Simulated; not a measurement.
Input and command of a plane-wave DFT calculation:

```yaml
crystal:
  lattice:
    - [3.749573, 0.0234348312, 0.0]
    - [0.0234348312, 3.749573, 0.0]
    - [0.0, 0.0, 3.022894]
  atoms:
    - { symbol: Ca, position: [0.0, 0.0, 0.5] }
    - { symbol: F, position: [0.0, 0.5, 0.0] }
    - { symbol: F, position: [0.5, 0.0, 0.0] }
basis:
  ecutwfc: 420
kpoints:
  mp_grid: { grid: [6, 6, 8] }
hamiltonian:
  xc: lda
scf:
  occupations: { method: gaussian, width: 0.05 }
output:
  forces: true
  stress: true
  eigenvalues: true
```

```bash
dft run input.yaml --threads 1 --pin off --max-ram 2560MiB --backend cpu --events-out ev --progress --plain --runs-dir out
```

Processor: Intel(R) Xeon(R) Platinum 8375C CPU @ 2.90GHz (Ice Lake), 1 thread, on a host shared with other jobs.

Question: Estimate time, memory and problem size.

Answer: About 2.2 s on 1 thread of Intel(R) Xeon(R) Platinum 8375C CPU @ 2.90GHz (Ice Lake) (shared host), peak memory 0.36 GiB. It solves 16 bands at 65 k points (the mesh reduced by symmetry) with about 819 plane waves, in 6 SCF iterations.
